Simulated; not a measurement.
A run of the program is set up as follows.

input.yaml

```yaml
crystal:
  lattice:
    - [3.66137595, 0.0, 0.0]
    - [0.0, 3.66137595, 0.0]
    - [0.0, 0.0, 8.96352592]
  atoms:
    - { symbol: Hf, position: [0.5, 0.0, 0.73414502] }
    - { symbol: Hf, position: [0.0, 0.5, 0.26585498] }
    - { symbol: Cu, position: [0.5, 0.5, 0.0] }
    - { symbol: Cu, position: [0.0, 0.0, 0.0] }
    - { symbol: Si, position: [0.0, 0.5, 0.82982021] }
    - { symbol: Si, position: [0.5, 0.0, 0.17017979] }
    - { symbol: Si, position: [0.0, 0.0, 0.5] }
    - { symbol: Si, position: [0.5, 0.5, 0.5] }
kpoints:
  mp_grid: { grid: [7, 7, 3] }
  band_path:
    path:
      - [0.0, 0.0, 0.0]
      - [0.0, 0.5, 0.0]
      - [0.5, 0.5, 0.0]
      - [0.0, 0.0, 0.0]
      - [0.0, 0.0, 0.5]
      - [0.0, 0.5, 0.5]
      - [0.5, 0.5, 0.5]
      - [0.0, 0.0, 0.5]
    npoints: 12
scf:
  occupations: { method: fermi_dirac, width: 0.05 }
hamiltonian:
  xc: pbesol
  pseudopotentials: { kind: all_electron, lapw: { basis_error: 0.002 } }
output:
  forces: true
  stress: true
  eigenvalues: true
```

Potentials or basis: all-electron LAPW, scalar-relativistic.

The run is started by

```sh
$ dft run input.yaml --threads 4 --pin off --max-ram 12288MiB --backend cpu --events-out ev --progress --plain --runs-dir out
```

Problem. Estimate the pressure.

Solution. -1.8 GPa.

Problem. Estimate the largest force.

Solution. 0.210 eV/Å.

Levels at the corners of the path, in eV from the Fermi level:
```tsv
point	band 80	band 81	band 82	band 83	band 84	band 85	band 86	band 87	band 88	band 89
Γ	-2.21	-1.80	-1.02	-1.02	-0.76	1.39	1.39	1.42	2.40	2.49
X	-1.62	-1.20	-1.20	-0.98	-0.98	0.06	0.06	1.34	1.34	3.63
M	-2.89	-2.85	-2.85	-1.70	-1.70	-1.57	-1.57	3.50	3.50	3.83
Γ	-2.21	-1.80	-1.02	-1.02	-0.76	1.39	1.39	1.42	2.40	2.49
Z	-1.42	-1.41	-1.25	-1.25	-1.25	1.24	1.78	1.78	2.28	2.34
R	-3.01	-1.11	-1.11	-0.36	-0.36	0.39	0.39	1.93	1.93	2.88
A	-2.84	-2.23	-2.23	-1.71	-1.71	-1.57	-1.57	1.95	1.95	3.85
Z	-1.42	-1.41	-1.25	-1.25	-1.25	1.24	1.78	1.78	2.28	2.34
```

Caveat: spin-orbit coupling is left out, which moves the levels of the heavy elements.

Timing: the PBEsol band structure behind this (8 atoms in its input) took 2.3 min of wall time on 4 threads of AMD EPYC 7571, with a peak memory of 0.9 GiB. The host was shared, so the time is rough. The program was a development build.
